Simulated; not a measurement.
# Ga2AsP: an axial (c/a) deformation path

One table from this session's results is given with a row withheld; the runs are named, their logs left out.

Program: an electronic-structure code. Level of theory: DFT PBEsol, scalar-relativistic, plane waves, PAW. These are calculated values, not measurements.

1 further run of the same task is left out (set aside as unsound or not needed).

**The system as given**

The structure is trigonal, space group R3m (No. 160). The conventional cell has a = 3.930 Å, b = 3.930 Å, c = 19.252 Å, α = 90.00°, β = 90.00°, γ = 120.00°. Ga (site symmetry 3m) is surrounded by 3 P at 2.39 Å and 1 As at 2.45 Å. Ga (site symmetry 3m) has 1 P at 2.36 Å and 3 As at 2.42 Å in its first shell of neighbours. P (site symmetry 3m) has 4 Ga at 2.36 to 2.39 Å in its first shell of neighbours. As (site symmetry 3m) is surrounded by 4 Ga at 2.42 to 2.45 Å.

Coordinates:

```cif
data_structure
_symmetry_space_group_name_H-M 'P 1'
_symmetry_Int_Tables_number 1
_cell_length_a 6.8066
_cell_length_b 6.8066
_cell_length_c 6.8066
_cell_angle_alpha 33.561
_cell_angle_beta 33.561
_cell_angle_gamma 33.561
_cell_volume 85.84
loop_
_atom_site_label
_atom_site_type_symbol
_atom_site_fract_x
_atom_site_fract_y
_atom_site_fract_z
_atom_site_occupancy
Ga1 Ga 0.99756 0.99756 0.99756 1
Ga2 Ga 0.50249 0.50249 0.50249 1
P1 P 0.62502 0.62502 0.62502 1
As1 As 0.12493 0.12493 0.12493 1
```

It goes back to an entry of the Materials Project, which need not be the stable form.

No relaxation comes first: the listed cell is the starting point.

**The reference cell**

The reference gives a free energy of -13040.8781 eV, pressure -0.40 GPa, largest force 0.025 eV/Å and gap on the mesh 0.93 eV. It was computed beforehand with the settings of the runs below.

The first run:

At fixed volume and fractional coordinates, lengths along (0.000, 0.000, 1.000) are scaled against those across it; ρ is that ratio over its starting value.

Contents of input.yaml:

```yaml
crystal:
  lattice:
    - [2.0745015624, 1.1977140354, 5.7583215899]
    - [-2.0745015624, 1.1977140354, 5.7583215899]
    - [0.0, -2.3954280709, 5.7583215899]
  atoms:
    - { symbol: Ga, position: [0.9975557, 0.9975557, 0.9975557] }
    - { symbol: Ga, position: [0.50249104, 0.50249104, 0.50249104] }
    - { symbol: P, position: [0.62501978, 0.62501978, 0.62501978] }
    - { symbol: As, position: [0.12493347, 0.12493347, 0.12493347] }
basis:
  ecutwfc: 420
kpoints:
  mp_grid: { grid: [12, 12, 12] }
hamiltonian:
  xc: pbesol
scf:
  occupations: { method: gaussian, width: 0.05 }
output:
  forces: true
  stress: true
  eigenvalues: true
```

Command:

```
$ dft run input.yaml --threads 1 --pin off --max-ram 2560MiB --backend cpu --events-out ev --progress --plain --runs-dir out
```

Among the steps run: At ρ = 0.850; ρ = 1.200; Point ρ = 0.920; At ρ = 1.100; ρ = 0.960; ρ = 1.050; ρ = 0.800; Point ρ = 1.300.

One table of the session follows, with a row left open; its other results are not shown here.

It belongs to the step «The scan collected». 

```
    ρ  ΔE (meV/atom)  pressure (GPa)  gap on the mesh (eV)
0.800          445.4             7.1                  0.00
0.850          224.0             3.4                  0.15
0.920           55.2             0.6                  0.54
0.960           12.9            -0.2                  0.81
1.000            0.0            -0.4                  0.93
1.050           16.2            -0.1                  0.81
1.100              ?               ?                     ?
1.200          204.1             3.3                  0.00
1.300          387.9             6.5                  0.00
```

Estimate the missing values for ρ = 1.100.

Worked estimate for «ΔE (meV/atom)». A straight line through the neighbours (1.050, 16.2) and (1.200, 204.1) gives 16.2 + (204.1 − 16.2) × (1.100 − 1.050) / (1.200 − 1.050) = 78.8; a parabola fitted to 4 rows on both sides gives 67.6.

**Answer.** ΔE (meV/atom): 59.9; pressure (GPa): 0.7; gap on the mesh (eV): 0.50. In «ΔE (meV/atom)» the line misses by +18.9 and the parabola by +7.7.

Where the gap reads zero, the mesh chosen for the insulator is on the coarse side.

Time and hardware: 9 of the runs behind this (PBEsol single point; inputs of 4 atoms) took 34 to 66 s of wall time each (median 43 s), on one thread of Intel Xeon at 2.7 GHz. The hosts were shared with other jobs. The program was a development build.
